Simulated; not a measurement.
# AlRu: Boltzmann equation against the high-temperature formula, calculated with an electronic-structure code

Space group Pm-3m (No. 221), 2 atoms in the cell of the first input below: a = 3.003 Å, b = 3.003 Å, c = 3.003 Å, α = 90.00°, β = 90.00°, γ = 90.00°.

The structure is a measured one, not always of the ambient phase, relaxed without spin–orbit coupling to zero pressure (pressure 0.0 GPa with this functional, without spin–orbit coupling). Functional: PBE.

Input:

```yaml
crystal:
  lattice:
    - [3.0032115234, 0.0, 0.0]
    - [0.0, 3.0032115234, 0.0]
    - [0.0, 0.0, 3.0032115234]
  atoms:
    - { symbol: Al, position: [0.0, 0.0, 0.0] }
    - { symbol: Ru, position: [0.5, 0.5, 0.5] }
basis:
  ecutwfc: 420
  ecutrho_ratio: 4
kpoints:
  mp_grid: { grid: [12, 12, 12] }
hamiltonian:
  xc: pbe
scf:
  occupations: { method: methfessel_paxton, width: 0.2 }
output: {}
phonons:
  supercell: [2, 2, 2]
  qpath:
    path:
      - [[0.0, 0.0, 0.0], [0.0, 0.5, 0.0], [0.5, 0.5, 0.0], [0.0, 0.0, 0.0], [0.5, 0.5, 0.5], [0.0, 0.5, 0.0]]
      - [[0.5, 0.5, 0.5], [0.5, 0.5, 0.0]]
    npoints: 6
  electrical_resistivity: { mesh: [24, 24, 24], temperatures: [50, 100, 200, 300, 500] }
  superconductivity: { mesh: [24, 24, 24], eliashberg_equations: false }
```

```bash
dft run input.yaml --threads 8 --pin off --max-ram 15360MiB --backend cpu --events-out ev --progress --plain --runs-dir out
```

Time: 2.7 min on 8 threads of Intel(R) Xeon(R) Processor @ 2.50GHz (Skylake/Cascade Lake), on a shared host, peak memory 2 GiB.

λ_tr,xx from the finest mesh down: 0.367, 0.380, 0.415. The next coarser mesh moves the resistivity at 300 K by 7 % along the axis that moves most.

The run gives λ_tr,xx = 0.367 and a Drude plasma energy ħω_p,xx = 7.57 eV.

Estimate the resistivity along x at 300 K from the high-temperature formula.

ħ/τ = 2π λ_tr k_B T = 0.0596 eV and ρ = 1/(ε0 ω_p² τ) = 7.73 μΩ cm. The Boltzmann solution gives 6.96 μΩ cm, so the estimate is 11 % high.

```json
{"T (K)": "50", "ρ_xx (μΩ cm)": "0.23", "ρ_zz (μΩ cm)": "0.23", "formula, xx": "1.29", "R_H, field along x, y or z (10⁻¹¹ m³/C)": "14.9"}
{"T (K)": "100", "ρ_xx (μΩ cm)": "1.46", "ρ_zz (μΩ cm)": "1.46", "formula, xx": "2.58", "R_H, field along x, y or z (10⁻¹¹ m³/C)": "14.5"}
{"T (K)": "200", "ρ_xx (μΩ cm)": "4.29", "ρ_zz (μΩ cm)": "4.29", "formula, xx": "5.16", "R_H, field along x, y or z (10⁻¹¹ m³/C)": "14"}
{"T (K)": "300", "ρ_xx (μΩ cm)": "6.96", "ρ_zz (μΩ cm)": "6.96", "formula, xx": "7.73", "R_H, field along x, y or z (10⁻¹¹ m³/C)": "13.9"}
{"T (K)": "500", "ρ_xx (μΩ cm)": "12.10", "ρ_zz (μΩ cm)": "12.10", "formula, xx": "12.89", "R_H, field along x, y or z (10⁻¹¹ m³/C)": "14"}
```

At 300 K the next coarser mesh moves R_H by under 1 %.

At 50 K the solution is 0.17 times the linear formula, and at 500 K 0.94 times. The formula is meant for temperatures above the phonon energies and for bands that vary little within k_B T.

Caveats: not converged in the fine mesh; small supercell, couplings not converged in it.

The linear formula overestimates the resistivity at every temperature, most severely in the cold, where the Boltzmann solution falls well below it. Phonon freeze-out is the main reason: the formula gives every mode its classical population, whereas at 50 K only long-wavelength acoustic phonons remain appreciably excited, and their mostly small-angle scattering relaxes the current inefficiently. On warming, the two results converge in relative terms, yet the absolute gap hardly changes between 300 and 500 K. A purely quantum phonon correction should shrink there, so this suggests a further contribution, possibly from uneven scattering over the Fermi surface or from band velocities varying within the thermal window.

The Hall coefficient is positive and changes little while the resistivity rises steeply, as expected when the overall scattering rate largely cancels from it. With the usual sign convention this indicates a predominantly hole-like Hall response, but in a multiband metal it gives no direct carrier density. Measured samples would also carry a residual resistivity from antisite atoms and vacancies, which this phonon-limited result leaves out.
